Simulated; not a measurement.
## SnO2: from supercell energies to defect levels (Sr on the Sn site)

These are results of an electronic-structure code, DFT PBE, scalar-relativistic, plane waves, PAW, not measurements. Settings: 420 eV cutoff, 2×2×2 k-mesh, shifted by half a step, Gaussian smearing of 0.01 eV, collinear spin in charge -1 alone.

Host crystal, relaxed:

```
Sn O
1.0
     4.82652    0.00000    0.00000
     0.00000    4.82837    0.00000
     0.00000    0.00000    3.23817
Sn O
2 4
Cartesian
  2.4133 2.4142 1.6191
  0.0000 0.0000 0.0000
  1.4793 1.4807 0.0000
  3.8926 0.9335 1.6191
  0.9339 3.8949 1.6191
  3.3472 3.3477 0.0000
```

The Sr on the Sn site was set at (0.500, 0.500, 0.500) of the host cell, in a supercell of 48 sites (604 Å³), relaxed at fixed cell in each charge q. The host's Kohn–Sham gap is 0.68 eV and its static dielectric constant 13.0 (mean). For each charge: the supercell's free energy over the neutral one with q electrons exchanged at the valence band top, F(q) − F(0) + qE_v; the image-charge term; and the term that aligns the potential far from the defect with the host's.

```csv
q,F(q) − F(0) + qE_v (eV),image charge (eV),alignment (eV)
0,0.000,0.000,0.000
-1,-0.284,0.191,0.027
-2,-0.353,0.763,-0.154
```

Problem. Add the terms and find the levels between neighbouring charges, ε(q/q′) = [A(q′) − A(q)]/(q − q′), with and without the two corrections.

Solution. A(q): 0.000 eV for 0, -0.066 eV for -1, 0.256 eV for -2.
```json
{"level": "(0/-1)", "corrected (eV over E_v)": "-0.07", "uncorrected (eV)": "-0.28"}
{"level": "(-1/-2)", "corrected (eV over E_v)": "0.32", "uncorrected (eV)": "-0.07"}
```

As a check, a point charge in a simple cubic cell of this volume has q²αe²/(2εL) = 0.186 q² eV (e² = 14.40 eV Å, α = 2.837, L = 8.45 Å); the shape of the real cell and the anisotropy of ε can change it somewhat. The term grows as q², so it pushes donor levels down and acceptor levels up.

Problem. Which of these charges is lowest with the Fermi level at the valence band top, at mid-gap and at the conduction band bottom?

Solution. The line A(q) + qE_F that lies lowest gives the charge: -1 at E_F = 0.00 eV, -2 at E_F = 0.34 eV, -2 at E_F = 0.68 eV. (0/-1) falls outside this Kohn–Sham gap, so the change of charge isn't reached within it; the real gap is usually wider and may hold a localised level, while a level that comes from a carrier in the host's bands only marks the band edge and moves with it. In charge -1 the cell has partly filled levels, from a carrier spread over the host's bands, a defect level that the small cell broadens into a band, or a degenerate defect level that the symmetric start can't split, so the levels beside it are doubtful. In charge 0 the extra carrier may sit in the host's bands, sampled away from their edge; a term of -0.06 eV would put the level beside it at that edge (it also undoes corrections that don't apply to a spread carrier) and isn't included above. Charges beyond those computed could lie lower near the band edges.

Problem. The neutral defect forms at 2.81 eV with atoms taken from and returned to the elements. What are the formation energies at those three Fermi levels, and what share of sites would hold the defect at 1200 K with E_F at mid-gap, if the host still stood at that temperature?

Solution. E_f = E_f(0) + A(q) + qE_F = 2.74, 2.38, 1.70 eV. In the dilute limit the share is exp(−E_f/k_BT) = exp(−2.383/0.1034) = 9.8×10⁻¹¹, leaving out degeneracy and vibrational entropy. Both elements stand at their elemental potentials, a limit that the host or competing compounds often put out of reach. The small cell and the narrow Kohn–Sham gap leave errors of tenths of an eV or more, which change the share by orders of magnitude.

Cost: 7 of the runs behind this took 2.9 s to 3.4 min of wall time each (median 39 s), on 1 to 4 threads of Arm Neoverse V1 (where recorded). Of these: PBE single point, 14 s on 4 threads; PBE relaxation (3 runs), 98 s to 3.4 min each on 4 threads. Launch command of the longest: `dft run input.yaml --threads 4 --pin off --max-ram 6144MiB --backend cpu --events-out ev --progress --plain --runs-dir out`. The times give a sense of scale, and aren't a controlled comparison. Some machines were shared, so the times are rough. The program was a development build.
